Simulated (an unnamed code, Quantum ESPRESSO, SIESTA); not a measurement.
One calculation of SiS2, 3 ways

```
S Si
1.0
    -2.77961    2.77961    4.33698
     2.77961   -2.77961    4.33698
     2.77961    2.77961   -4.33698
S Si
4 2
Direct
  0.65799 0.62500 0.53299
  0.37500 0.90799 0.03299
  0.87500 0.34201 0.96701
  0.09201 0.12500 0.46701
  0.00000 0.00000 0.00000
  0.75000 0.25000 0.50000
```

The cell comes from a database or a generator and needn't be the stable form of this composition.

Alike in all runs: task band structure; functional LDA; k mesh 7 × 7 × 7; occupations fermi-dirac, width 0.05 eV; no spin polarisation; no spin-orbit coupling. LDA stands for any of its common fits. Pressure is positive in compression and, in plane waves, holds the error of the finite cutoff. Gaps are the smaller of the mesh's and the band path's.

| program and potentials | plane-wave cutoff (eV) | notes | band gap (eV) | pressure (GPa) | largest force (eV/Å) |
| --- | --- | --- | --- | --- | --- |
| SIESTA, files PseudoDojo sr-lda-0.4.1-standard, DZP (energy shift 0.003 Ry) | - | atomic basis | 2.93 | -0.50 | 0.385 |
| unnamed code, all-electron LAPW, scalar-relativistic | - | - | 3.01 | -1.63 | 0.059 |
| Quantum ESPRESSO, GBRV 1.5 LDA | 612 | - | 3.01 | -1.66 | 0.062 |

Force on atom 1 (S), eV/Å:

| program and potentials | x | y | z |
| --- | --- | --- | --- |
| SIESTA, files PseudoDojo sr-lda-0.4.1-standard, DZP (energy shift 0.003 Ry) | 0.000 | -0.385 | 0.000 |
| unnamed code, all-electron LAPW, scalar-relativistic | 0.000 | -0.059 | 0.000 |
| Quantum ESPRESSO, GBRV 1.5 LDA | 0.000 | -0.062 | 0.000 |

The band gap spans 2.93 (SIESTA, files PseudoDojo sr-lda-0.4.1-standard, DZP (energy shift 0.003 Ry)) to 3.01 eV (Quantum ESPRESSO, GBRV 1.5 LDA), with all-electron results at 3.01. The pressure spans -1.66 (Quantum ESPRESSO, GBRV 1.5 LDA) to -0.50 GPa (SIESTA, files PseudoDojo sr-lda-0.4.1-standard, DZP (energy shift 0.003 Ry)), with all-electron results at -1.63. The paths' points differ, which is worth about 0.01 eV. Rows in atomic bases carry the error of their basis and grid, which can be large.

The functional is the same throughout but for its coding, so the spread measures potentials, basis and numerics; runs on potential files found faulty are left out.

Wall times with 6 atoms in the input: LDA band structure in the unnamed code, 49 s on 4 threads of Intel Xeon at 2.5 GHz (Skylake/Cascade Lake). The times give a sense of scale. The hosts were shared, so the times are rough. The unnamed code was a development build. Quantum ESPRESSO was version 7.5.
